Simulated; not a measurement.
ZrSeS:

```
Zr Se S
1.0
     3.75002    0.00000    0.00000
    -1.87501    3.24762    0.00000
     0.00000    0.00000    6.23482
Zr Se S
1 1 1
Direct
  0.00000 0.00000 0.01251
  0.66667 0.33333 0.75338
  0.33333 0.66667 0.23411
```

The cell comes from a database or a generator and needn't be the stable form of this composition.

```yaml
Program: an electronic-structure code
Task: relaxation of cell and atoms
Functional: PBEsol
Potentials_or_basis: JTH PAW
Cutoff: "990 eV (not typed: the program's choice for these potentials)"
k_mesh: 8 × 8 × 5
Occupations: fermi-dirac, width 0.05 eV
Spin: no spin polarisation
```

At the start: volume 25.31 Å³/atom.

Question: Where does the relaxation end?

Answer: It ends after 7 steps and the volume is 23.53 Å³/atom (-7.0 %); space group P3m1 (No. 156, to 0.05 Å).

The path:
```csv
step,energy change (eV),largest force (eV/Å),volume (Å³)
1,0.0000,0.1837,75.93
2,-0.0075,0.0316,69.61
3,-0.0286,0.0395,72.03
4,-0.0298,0.0137,71.43
5,-0.0305,0.0142,70.36
6,-0.0306,0.0011,70.59
7,-0.0303,0.0010,70.59
```

Final structure:
```
Zr Se S
1.0
     3.67969    0.00000    0.00000
    -1.83985    3.18671    0.00000
     0.00000    0.00000    6.01982
Zr Se S
1 1 1
Direct
  0.00000 0.00000 0.01328
  0.66667 0.33333 0.74142
  0.33333 0.66667 0.24530
```

Caveat: the plane-wave basis is chosen anew once the cell has moved, so the energies of steps on either side of that aren't comparable; this functional lacks dispersion, which binds the layers, so the pressure and a relaxed spacing across them are unreliable.

Run time: the PBEsol cell relaxation behind this (3 atoms in its input) needed 3.5 min on 2 threads of Intel Xeon at 2.5 GHz (Skylake/Cascade Lake), with a peak memory of 0.62 GiB. Launch command: `dft run input.yaml --threads 2 --pin off --max-ram 5632MiB --backend cpu --events-out ev --progress --plain --runs-dir out`. The host was shared with other jobs. The program was a development build.
